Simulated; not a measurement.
HfRu: strain energy, fitted

HfRu, Pm-3m, a = 3.209 Å. The structure is a COD entry; whether it is the stable form wasn't checked. The program: PBEsol, PAW, 420 eV, Γ-centred 16×16×16 mesh on 2 atoms, Gaussian smearing 0.10 eV; no spin polarisation. Series: uniaxial strain along c, with a, b and atoms relaxed; x is the strain in per cent. y is the free energy over the unstrained cell, V0 = 16.519 Å³/atom.

| x (%) | y (meV/atom) |
| --- | --- |
| -3.0 | 16.84 |
| -2.0 | 7.32 |
| -1.0 | 1.77 |
| 0.0 | 0.00 |
| 1.0 | ? |
| 2.0 | 6.78 |
| 3.0 | 14.84 |

**Question.** Fit y = c2 x² + c3 x³ to the other rows, turn c2 into a modulus, and predict the missing energy.

**Answer.** Least squares on the rows shown. y = 1.7603 x² − 0.036755 x³. In eV per unit strain² c2 is 17.60; this is Young's modulus along the axis (E = ½ Y V0 ε²): 2 × 17.60 × 160.2 / (16.519) = 341 GPa. At x = 1.0 the fit asked for gives 1.72 meV/atom. The run gave 1.75 meV/atom, so the fit is 0.03 meV/atom too low, within twice the rms miss on the fitted rows (0.02 meV/atom).

Spin–orbit coupling is left out, which can shift energies with elements as heavy as these.

Wall time of the runs with 2 atoms in the input, where recorded: PBEsol single point, 7.7 s on one thread of Arm Neoverse V1; PBEsol cell relaxation (6 runs), 26 to 28 s each on one thread of AMD EPYC 9R45 (Zen 5). Each time covers all that its run computed. The hosts were shared, so the times are rough. The program was a development build.
